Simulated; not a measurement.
YOF: where the heat goes in a short trajectory

Computed with an electronic-structure code, DFT PBE, scalar-relativistic, plane waves, PAW. Cutoff 420 eV, shifted (0.0, 0.0, 0.5 steps) 3×3×2 k-points, Fermi–Dirac smearing of 0.026 eV. The mesh is coarse. No spin polarisation.

24 atoms start on the lattice sites below (V = 321.9 Å³, 1.00 times the source cell's; static pressure 0.00 GPa, largest force component 0.00 eV/Å) with velocities drawn for 300 K; Langevin thermostat aiming at the same temperature, fixed cell, 43 steps of 2 fs.

```
Y O F
1.0
     3.81950    6.61557    0.00000
    -3.81950    6.61557    0.00000
     0.00000    4.41038    6.36963
Y O F
8 8 8
Direct
  0.75917 0.75917 0.72249
  0.75917 0.25917 0.72249
  0.25917 0.75917 0.72249
  0.25917 0.25917 0.72249
  0.24083 0.24083 0.27751
  0.24083 0.74083 0.27751
  0.74083 0.24083 0.27751
  0.74083 0.74083 0.27751
  0.87819 0.87819 0.36543
  0.87819 0.37819 0.36543
  0.37819 0.87819 0.36543
  0.37819 0.37819 0.36543
  0.12181 0.12181 0.63457
  0.12181 0.62181 0.63457
  0.62181 0.12181 0.63457
  0.62181 0.62181 0.63457
  0.62993 0.62993 0.11022
  0.62993 0.12993 0.11022
  0.12993 0.62993 0.11022
  0.12993 0.12993 0.11022
  0.37007 0.37007 0.88978
  0.37007 0.87007 0.88978
  0.87007 0.37007 0.88978
  0.87007 0.87007 0.88978
```

| t (fs) | T (K) | kinetic energy (meV/atom) | potential energy over the first frame (meV/atom) | P with the kinetic part (GPa) |
| --- | --- | --- | --- | --- |
| 0.0 | 288 | 37.2 | 0.0 | 0.30 |
| 6.0 | 268 | 34.6 | 4.0 | 0.49 |
| 12.0 | 258 | 33.4 | 12.9 | 0.79 |
| 18.0 | 138 | 17.8 | 21.9 | 1.00 |
| 24.0 | 132 | 17.1 | 25.2 | 1.16 |
| 30.0 | 190 | 24.5 | 25.9 | 1.28 |
| 36.0 | 235 | 30.4 | 26.8 | 1.35 |
| 42.0 | 230 | 29.7 | 30.5 | 1.43 |
| 48.0 | 241 | 31.1 | 34.9 | 1.60 |
| 54.0 | 258 | 33.4 | 36.4 | 1.74 |
| 60.0 | 279 | 36.1 | 36.2 | 1.81 |
| 66.0 | 282 | 36.5 | 35.9 | 1.91 |
| 72.0 | 324 | 41.9 | 37.9 | 2.09 |
| 78.0 | 320 | 41.4 | 41.9 | 2.20 |
| 84.0 | 323 | 41.7 | 45.7 | 2.30 |

T counts 3N degrees of freedom. Means over every step of the second half, not only the rows shown: T = 283 K, kinetic energy 36.6 meV/atom, potential energy 38.1 meV/atom, P = 1.92 GPa.

Task: Does the potential energy follow equipartition for harmonic vibrations?

Result: In a harmonic crystal each vibration holds as much potential as kinetic energy on average; T is counted on all 3N degrees of freedom here, and the thermostat also drives the centre of mass, which has no potential energy, so the share is (N − 1)/N of the kinetic energy, 35.0 meV/atom. The run has 38.1, a ratio of 1.09. That is near one, as for a crystal vibrating about its sites. So short a run gives a rough mean.

Task: Split the rise of pressure into the kinetic part and the rest. Can a thermal Grüneisen parameter be estimated?

Result: The program counts the kinetic part as N k_B T/V = 0.29 GPa. The pressure lies 1.92 GPa over the static one in all, so the forces add 1.63 GPa. For a harmonic mode with ω ∝ V^(−γ) and an amplitude that scales with the cell, the forces add (2γ − 2/3)U/V, which needs no equipartition; when U equals the kinetic energy K, this and the kinetic part 2K/(3V) sum to the Mie–Grüneisen γE_th/V. With U = N × 38.1 meV, γ = 1/3 + V ΔP_forces/(2U) = 2.12, for harmonic vibrations a mean over the modes weighted by their potential energy, for uniform scaling of the cell (in a layered or otherwise anisotropic crystal this differs from γ under hydrostatic pressure). Most solids fall between 1 and 3, and tetrahedral, framework and layered ones often lower; anharmonic motion and pressure swings in a cell of 24 atoms make this value uncertain by tenths or more. The mean pressure differs by 0.4 GPa between the two halves of this window, worth 0.5 in γ, so slow motion isn't averaged out and the value is a rough guess.

Cost: 1 run of about 37 core-minutes (earlier runs that led there not counted), on Intel Xeon Processor @ 2.50GHz (Skylake/Cascade Lake) (shared hosts).

Starting every atom on its site puts all the thermal energy into motion, and the lattice then takes its share: by 24.0 fs the kinetic energy has dropped from 37.2 to 17.1 meV/atom while the potential energy has reached 25.2. The later recovery of both together requires heat from the thermostat. The light O and F atoms probably exchange energy first, with the heavier Y sublattice and the softer modes following more slowly.

The positive thermal pressure is what an ionic solid should show, since short-range repulsion steepens faster on compression than the Coulomb attraction does. Yet pressure doesn't simply track stored energy: between 54.0 and 66.0 fs the potential energy slips from 36.4 to 35.9 meV/atom while the pressure climbs from 1.74 to 1.91 GPa, far more than the kinetic part can supply. This suggests energy moving between modes with different volume dependence, or displacement along symmetric internal coordinates, which changes the pressure to first order. The near-equal mean energies are compatible with harmonic vibration but don't establish equipartition among individual modes.
